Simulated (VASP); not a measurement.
# CdO (Monteponite) (Fm-3m) in VASP: settings compared

Aim: see how the results for CdO (Monteponite) move with the level of theory and the settings. Levels: PBE, HF, LDA. Tasks: single point, relaxation of cell and atoms.

Everything below comes from runs of VASP 6.6.1. Logs are shortened: lines on timing, memory, paths and dates and some standing lists are left out, and cuts for length are marked.

## (1) Starting point

The structure is cubic, space group Fm-3m (No. 225). Conventional cell: a = 4.699 Å, b = 4.699 Å, c = 4.699 Å, α = 90.00°, β = 90.00°, γ = 90.00°. Around Cd (site symmetry m-3m) lie 6 O at 2.35 Å. Around O (site symmetry m-3m) lie 6 Cd at 2.35 Å.

## (2) Single point, PBE

Contents of INCAR:

```
SYSTEM = CdO
PREC = Accurate
ENCUT = 520
EDIFF = 1E-6
ISMEAR = 0
SIGMA = 0.027000000000000003
LREAL = .False.
LASPH = .True.
NELM = 60
ALGO = Normal
ISIF = 2
LWAVE = .False.
LCHARG = .False.
GGA = PE
```

Contents of KPOINTS:

```
Automatic mesh
0
Gamma
  10 10 10
  0 0 0
```

Contents of POSCAR:

```
CdO
1.0
    0.0000000000      2.3495000000      2.3495000000
    2.3495000000      0.0000000000      2.3495000000
    2.3495000000      2.3495000000      0.0000000000
Cd O
1 1
Direct
    0.0000000000      0.0000000000      0.0000000000
    0.5000000000      0.5000000000      0.5000000000
```

Potentials or basis: VASP PAW PBE potentials, release 64 (Cd, O).

The run is started by

```console
$ cat potpaw_PBE.64/Cd/POTCAR potpaw_PBE.64/O/POTCAR > POTCAR
$ mpirun -np 1 vasp_std > vasp.out
```

OUTCAR:

```text
SYSTEM = CdO
   PREC = Accurate
   ENCUT = 520
   EDIFF = 1E-6
   ISMEAR = 0
   LREAL = .False.
   LASPH = .True.
   NELM = 60
   ISIF = 2
   GGA = PE

 ion  position               nearest neighbor table
   1  0.000  0.000  0.000-   2 2.35   2 2.35   2 2.35   2 2.35   2 2.35   2 2.35
   2  0.500  0.500  0.500-   1 2.35   1 2.35   1 2.35   1 2.35   1 2.35   1 2.35

  LATTYP: Found a face centered cubic cell.
 ALAT       =     4.6990000000

  Lattice vectors:

 A1 = (   0.0000000000,   2.3495000000,   2.3495000000)
 A2 = (   2.3495000000,   0.0000000000,   2.3495000000)
 A3 = (   2.3495000000,   2.3495000000,   0.0000000000)

Analysis of symmetry for initial positions (statically):
=====================================================================
 Subroutine PRICEL returns:
 Original cell was already a primitive cell.

 Routine SETGRP: Setting up the symmetry group for a
 face centered cubic supercell.

 Subroutine GETGRP returns: Found 48 space group operations
 (whereof 48 operations were pure point group operations)
 out of a pool of 48 trial point group operations.

The static configuration has the point symmetry O_h .

Analysis of symmetry for dynamics (positions and initial velocities):
=====================================================================
 Subroutine PRICEL returns:
 Original cell was already a primitive cell.

 Routine SETGRP: Setting up the symmetry group for a
 face centered cubic supercell.

 Subroutine GETGRP returns: Found 48 space group operations
 (whereof 48 operations were pure point group operations)
 out of a pool of 48 trial point group operations.

The dynamic configuration has the point symmetry O_h .

 Subroutine INISYM returns: Found 48 space group operations
 (whereof 48 operations are pure point group operations),
 and found     1 'primitive' translations

----------------------------------------------------------------------------------------

                                     Primitive cell

  volume of cell :      25.9392

  direct lattice vectors                    reciprocal lattice vectors
     0.000000000  2.349500000  2.349500000    -0.212811236  0.212811236  0.212811236
     2.349500000  0.000000000  2.349500000     0.212811236 -0.212811236  0.212811236
     2.349500000  2.349500000  0.000000000     0.212811236  0.212811236 -0.212811236

  length of vectors
     3.322694765  3.322694765  3.322694765     0.368599874  0.368599874  0.368599874

  position of ions in fractional coordinates (direct lattice)
     0.000000000  0.000000000  0.000000000
     0.500000000  0.500000000  0.500000000

  ion indices of the primitive-cell ions
   primitive index   ion index
                 1           1
                 2           2

----------------------------------------------------------------------------------------

 KPOINTS: Automatic mesh

Automatic generation of k-mesh.
 Grid dimensions read from file:
 generate k-points for:   10   10   10

 Generating k-lattice:

  Cartesian coordinates                     Fractional coordinates (reciprocal lattice)
    -0.021281124  0.021281124  0.021281124     0.100000000  0.000000000  0.000000000
     0.021281124 -0.021281124  0.021281124     0.000000000  0.100000000  0.000000000
     0.021281124  0.021281124 -0.021281124     0.000000000  0.000000000  0.100000000

  Length of vectors
     0.036859987  0.036859987  0.036859987

  Shift w.r.t. Gamma in fractional coordinates (k-lattice)
     0.000000000  0.000000000  0.000000000

 Subroutine IBZKPT returns following result:
 ===========================================

 Found     47 irreducible k-points:

 Following reciprocal coordinates:
            Coordinates               Weight
  0.000000  0.000000  0.000000      1.000000
  0.100000  0.000000  0.000000      8.000000
  0.200000  0.000000  0.000000      8.000000
  0.300000  0.000000  0.000000      8.000000
  0.400000  0.000000  0.000000      8.000000
  0.500000  0.000000  0.000000      4.000000
[... 16 lines left out ...]
  0.300000  0.300000  0.000000      6.000000
  0.400000  0.300000  0.000000     24.000000
 [... further k-points ...]
   k-points           NKPTS =     47   k-points in BZ     NKDIM =     47   number of bands    NBANDS=     13
   number of dos      NEDOS =    301   number of ions     NIONS =      2
   total plane-waves  NPLWV =  21952
   dimension x,y,z NGX =    28 NGY =   28 NGZ =   28
   dimension x,y,z NGXF=    56 NGYF=   56 NGZF=   56
   ions per type =               1   1
   NGX,Y,Z   is equivalent  to a cutoff of  14.01, 14.01, 14.01 a.u.
   NGXF,Y,Z  is equivalent  to a cutoff of  28.02, 28.02, 28.02 a.u.
 SYSTEM =  CdO
   PREC   = accura    normal or accurate (medium, high low for compatibility)
   ISTART =      0    job   : 0-new  1-cont  2-samecut
   ICHARG =      2    charge: 1-file 2-atom 10-const
   ISPIN  =      1    spin polarized calculation?
   LNONCOLLINEAR =      F non collinear calculations
   LSORBIT =      F    spin-orbit coupling
   LASPH  =      T    aspherical Exc in radial PAW
   ENCUT  =  520.0 eV  38.22 Ry    6.18 a.u.   6.18  6.18  6.18*2*pi/ulx,y,z
   NELM   =     60;   NELMIN=  2; NELMDL= -5     # of ELM steps
   EDIFF  = 0.1E-05   stopping-criterion for ELM
   LREAL  =      F    real-space projection
   EDIFFG = 0.1E-04   stopping-criterion for IOM
   NSW    =      0    number of steps for IOM
   IBRION =     -1    ionic relax: 0-MD 1-quasi-New 2-CG
   NFREE  =      0    steps in history (QN), initial steepest desc. (CG)
   ISIF   =      2    stress and relaxation
   ISYM   =      2    0-nonsym 1-usesym 2-fastsym
   POTIM  = 0.5000    time-step for ionic-motion
   TEBEG  =    0.0;   TEEND  =   0.0 temperature during run
   PSTRESS=    0.0 pullay stress
   NELECT =      18.0000    total number of electrons
   NUPDOWN=      -1.0000    fix difference up-down
   EMIN   =  10.00;   EMAX   =-10.00  energy-range for DOS
   EFERMI =   0.00;   METHOD = LEGACY
   ISMEAR =     0;   SIGMA  =   0.03  broadening in eV -4-tet -1-fermi 0-gaus
   EFERMI_NEDOS =   21; number of points for ismear=-14 and -15
   IALGO  =     38    algorithm
   IMIX   =      4    mixing-type and parameters
     AMIX     =   0.40;   BMIX     =  1.00
     AMIX_MAG =   1.60;   BMIX_MAG =  1.00
  volume/ion in A,a.u.               =      12.97        87.52
  Fermi-wavevector in a.u.,A,eV,Ry     =   1.449373  2.738918 28.581522  2.100683
  Thomas-Fermi vector in A             =   2.567107
   LORBIT       =      0    0 simple, 1 ext, 2 COOP (PROOUT), +10 PAW based schemes
   GGA     = PE    functional components
   LHFCALC =     F    Hartree Fock is set to
   AEXX    =    0.0000 exact exchange contribution
   IVDW    =     0    specifies the selected vdW correction
   LEPSILON=     F    determine dielectric tensor
   LRPA    =     F    only Hartree local field effects (RPA)
 non-spin polarized calculation
 Gauss-broadening in eV      SIGMA  =   0.03
  energy-cutoff  :      520.00
  volume of cell :       25.94
 maximum number of plane-waves:       725
 NGX is ok and might be reduce to    28
   NGX = 13   NGY = 13   NGZ = 13

 number of electron      18.0000002 magnetization

 Free energy of the ion-electron system (eV)
  ---------------------------------------------------
  ext. energy  EPLUGINS =         0.00000000
  ---------------------------------------------------
  free energy    TOTEN  =        -7.69645802 eV

  energy without entropy =       -7.69639348  energy(sigma->0) =       -7.69642575

 E-fermi :   2.0616     XC(G=0): -11.6987

 val. band max:        2.0393735923   @ k =   0.5000   0.0000   0.0000
 cond. band min:       2.6425289005   @ k =   0.1000   0.0000   0.0000
 fundamental gap:      0.6031553083
 Fermi energy:         2.0615587418

 k-point     1 :       0.0000    0.0000    0.0000
  band No.  band energies     occupation
      1     -15.3287      2.00000
      2      -4.6660      2.00000
      3      -4.6660      2.00000
      4      -4.6660      2.00000
      5      -4.3596      2.00000
      6      -4.3596      2.00000
      7       0.7100      2.00000
      8       0.7100      2.00000
      9       0.7100      2.00000
     10       1.6117      2.00000
     11      17.0303      0.00000
     12      19.0741      0.00000
     13      19.0741      0.00000

 k-point     2 :       0.1000    0.0000    0.0000
  band No.  band energies     occupation
      1     -15.2594      2.00000
      2      -4.7066      2.00000
      3      -4.6494      2.00000
      4      -4.6494      2.00000
      5      -4.4270      2.00000
      6      -4.4270      2.00000
      7      -0.1764      2.00000
      8       0.8475      2.00000
      9       0.8475      2.00000
     10       2.6425      0.00000
     11      15.7250      0.00000
     12      18.2370      0.00000
     13      18.2370      0.00000

 k-point     3 :       0.2000    0.0000    0.0000
  band No.  band energies     occupation
      1     -15.0725      2.00000
      2      -4.8609      2.00000
      3      -4.7647      2.00000
      4      -4.7647      2.00000
      5      -4.4230      2.00000
      6      -4.4230      2.00000
      7      -1.0946      2.00000
      8       1.1921      2.00000
      9       1.1921      2.00000
     10       4.0129      0.00000
     11      13.3882      0.00000
     12      16.7114      0.00000
     13      16.7114      0.00000
[... 305 lines left out ...]
 k-point    23 :       0.3000    0.3000    0.0000
  band No.  band energies     occupation
      1     -14.8217      2.00000
      2      -4.9700      2.00000
      3      -4.9204      2.00000
      4      -4.3076      2.00000
      5      -4.3076      2.00000
      6      -4.1859      2.00000
      7      -1.0380      2.00000
      8       0.2464      2.00000
      9       0.2464      2.00000
     10       6.1412      0.00000
     11      11.6204      0.00000
     12      13.8962      0.00000
     13      15.5654      0.00000

 k-point    24 :       0.4000    0.3000    0.0000
  band No.  band energies     occupation
      1     -14.7279      2.00000
      2      -5.0249      2.00000
      3      -4.7450      2.00000
      4      -4.3746      2.00000
      5      -4.2000      2.00000
      6      -4.0728      2.00000
      7      -1.4107      2.00000
      8       0.1806      2.00000
      9       0.2511      2.00000
     10       6.5071      0.00000
     11      10.8303      0.00000
     12      12.9384      0.00000
     13      15.3221      0.00000

 [... further k-points ...]

------------------------ aborting loop because EDIFF is reached ----------------------------------------

  FORCE on cell =-STRESS in cart. coord.  units (eV):
  Direction    XX          YY          ZZ          XY          YZ          ZX
  --------------------------------------------------------------------------------------
  -------------------------------------------------------------------------------------
  Total        1.2324999      1.2324999      1.2324999     -0.0000000      0.0000000      0.0000000
  in kB       76.1274249     76.1274249     76.1274249     -0.0000000      0.0000000      0.0000000
  external PRESSURE =      76.1274249 kB  Pullay stress =       0.0000000 kB

 VOLUME and BASIS-vectors are now :
 -----------------------------------------------------------------------------
  energy-cutoff  :      520.00
  volume of cell :       25.94
      direct lattice vectors                 reciprocal lattice vectors
     0.000000000  2.349500000  2.349500000    -0.212811236  0.212811236  0.212811236
     2.349500000  0.000000000  2.349500000     0.212811236 -0.212811236  0.212811236
     2.349500000  2.349500000  0.000000000     0.212811236  0.212811236 -0.212811236

 POSITION                                       TOTAL-FORCE (eV/Angst)
 -----------------------------------------------------------------------------------
      0.00000      0.00000      0.00000         0.000000     -0.000000      0.000000
      2.34950      2.34950      2.34950        -0.000000      0.000000     -0.000000
 -----------------------------------------------------------------------------------
    total drift:                                0.000000      0.000000      0.000000

  FREE ENERGIE OF THE ION-ELECTRON SYSTEM (eV)
  ---------------------------------------------------
  free  energy   TOTEN  =        -7.6964580217 eV

  energy  without entropy=       -7.6963934805  energy(sigma->0) =       -7.69642575
```

Run time: 12 s. Hardware: 1 thread of Intel Xeon Platinum 8488C (Sapphire Rapids), shared host; peak memory 0.16 GiB.

Results:

| Property | Result |
| --- | --- |
| Free energy | -7.6965 eV |
| Pressure | 7.6 GPa |
| Band gap on the k mesh | none (metal or under the smearing width) |

Caveat: this crystal is a semiconductor, whose small gap the functional closes, so the metal is an error of the method.

[end of part 1 of 2]
